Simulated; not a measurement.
CdIn2Te4, settings compared

Input:

```yaml
crystal:
  lattice:
    - [0.0, 6.191049, 0.0]
    - [6.191049, 0.0, 0.0]
    - [3.095525, 3.095525, -6.186559]
  atoms:
    - { symbol: Cd, position: [0.0, 0.0, 0.0] }
    - { symbol: In, position: [0.5, 0.5, 0.0] }
    - { symbol: In, position: [0.75, 0.25, 0.5] }
    - { symbol: Te, position: [0.37, 0.39, 0.74] }
    - { symbol: Te, position: [0.61, 0.11, 0.26] }
    - { symbol: Te, position: [0.89, 0.87, 0.74] }
    - { symbol: Te, position: [0.13, 0.63, 0.26] }
  symmetry: { tolerance: 0.0003 }
kpoints:
  mp_grid: { grid: [3, 3, 3], shift: [0, 0, 0] }
magnetization:
  spin_polarized: false
scf:
  occupations: { method: fermi_dirac }
hamiltonian:
  pseudopotentials: { kind: paw }
  xc: pbe
basis:
  ecutwfc: 420
output:
  forces: true
  stress: true
  eigenvalues: true
```

Run with:

```bash
dft run input.yaml --threads 1 --pin off --max-ram 2560MiB --backend cpu --events-out ev --progress --plain --runs-dir out
```

Origin of the cell: a database entry, scaled a little.

The smearing width isn't typed, so it takes its default of 0.1 eV.

Output of this run (shortened):

```
Pseudopotentials: kind: paw
Pseudopotential: Cd, paw, valence charge 20, recommended cutoff 420 eV (normal), Cd.paw
Pseudopotential: In, paw, valence charge 13, recommended cutoff 420 eV (normal), In.paw
Pseudopotential: Te, paw, valence charge 16, recommended cutoff 420 eV (normal), Te.paw
Functional definition: PBE
  exchange = pbe_x(kappa = kappa, mu = beta*pi^2/3)
  correlation = pbe_c(beta = beta)
Crystal: 7 atoms, lattice volume = 237.125 Å³
Basis set: ecut = 420 eV, 4613 PW (Γ), exchange–correlation on 90×90×108 points (8 copies of the dense FFT grid, shifted against one another)
Bands: 66, of which v1, the nominal top of the filled ones, is band 55 counted from 1 (54 counted from 0)
Symmetry: 4 space group operations
Space group: I-4 (ITA 82), of the structure as read, at distance tolerance 1.9e-3 Å
[… 7 lines left out …]
Initial density: superposition of atomic densities (neutral atoms: chi_scale 0, normalization atom), corrected by the library's trained network
Functional: x = pbe(κ = 0.804, μ = 0.219515), c = pbe(β = 0.066725)
SCF iter   1: F=—  HF=-47371.933275 eV  Δρ=7.31e-4  dr2=2.20e-3  defer=1
SCF iter   2: F=—  HF=-47371.934348 eV  Δρ=3.98e-4  dr2=5.18e-4  defer=2
SCF iter   3: F=—  HF=-47371.934499 eV  Δρ=1.94e-4  dr2=1.12e-4
SCF iter   4: F=—  HF=-47371.934605 eV  Δρ=5.55e-5  dr2=1.10e-5
SCF iter   5: F=—  HF=-47371.934537 eV  Δρ=1.75e-5  dr2=1.60e-6
SCF iter   6: F=—  HF=-47371.934538 eV  Δρ=6.66e-6  dr2=1.47e-7
SCF iter   7: F=-47371.934538 eV  HF=-47371.934539 eV  Δρ=1.95e-6  dr2=1.90e-8
SCF 1 converged in 7 iterations: F = -47371.934538 eV  dr2 = 1.90e-8
SCF converged after 7 iterations
Free energy (F): -47371.934538 eV
Harris-Foulkes:  -47371.934539 eV  (|F-HF|=6.37e-9)
Internal energy: -47371.934084 eV  (E = F + TS)
E sigma→0 (E₀):  -47371.934311 eV
Entropy (-TS):   -0.000454 eV (-0.065 meV/atom)
Fermi energy:    8.081725 eV
--- Per-component energies (eV) ---
  E_band       = -1733.162092
  E_kinetic    = 1720.150949
  E_local      = -12750.600053  (includes V_loc(G=0)·N_el)
  E_nonlocal   = -471.525961
  E_hartree    = 6639.445941
  E_xc         = -1107.020259
  E_vxc        = -840.248348  (∫ρ·V_xc dr)
  E_paw        = -31044.588996  (= ΣΔE_a)
  E_vpaw       = -2669.835999  (= ΣTr[D̂ρ^β])
  E_aug_tail   = -0.000674  (compensation charges beyond the density's cutoff)
  E_ewald      = -10357.795032
  E_smearing   = -0.000454  (= −TS)
  Σ components = -47371.934538   (vs F -47371.934538, Δ=0.00e0)
--- Forces (eV/Å), atoms counted from 1 ---
  atom   1  Cd    -0.000000     0.000000     0.000000
  atom   2  In    -0.000000     0.000000     0.000000
  atom   3  In    -0.000000     0.000000    -0.000000
  atom   4  Te     0.630839    -0.584567     0.640478
  atom   5  Te    -0.584567    -0.630839    -0.640479
  atom   6  Te    -0.630839     0.584567     0.640478
  atom   7  Te     0.584567     0.630839    -0.640478
  max |Σ_I F_I| component: 1.11e-16 eV/Å
--- Stress (GPa, compression-positive) ---
        6.588134      -0.000000       0.000000
        0.000000       6.588134       0.000000
        0.000000       0.000000       6.334793
  P = ⅓ Tr σ = 6.5037 GPa (65.037 kbar)
```

The same input was run again with these changes:

1. `basis.xc_grid` default → 2
2. `scf.occupations.method` fermi_dirac → cold; `scf.occupations.width` default → 0.05
3. `hamiltonian.xc` pbe → r2scan; `scf.algorithm` default → direct_min
4. `kpoints.mp_grid.grid` [3, 3, 3] → [3, 2, 4]; `scf.max_iter` default → 75

```
 run        end  SCF iterations  P (GPa)  max force component (eV/Å)  moment (μB)  ΔE(σ→0) (meV/atom)
base  converged               7     6.50                       0.640            –                   0
   1  converged               7     6.50                       0.640            –                0.00
   2  converged               7     6.50                       0.640            –               -0.02
   3  converged               7     5.42                       0.585            –                   –
   4  converged               7     6.49                       0.636            –               -2.23
```

Energies are compared only where functional, datasets, charge and starting cell are the same.

Caveats of the base run: no spin-orbit coupling, though heavy elements are present.

Run 3: the cutoff lies below the datasets' advice.
Run 4: the k mesh keeps only part of the crystal's symmetry.

Time of the base run: 6.1 s of wall time on 1 CPU thread(s) of a shared host, from the program's own first density.
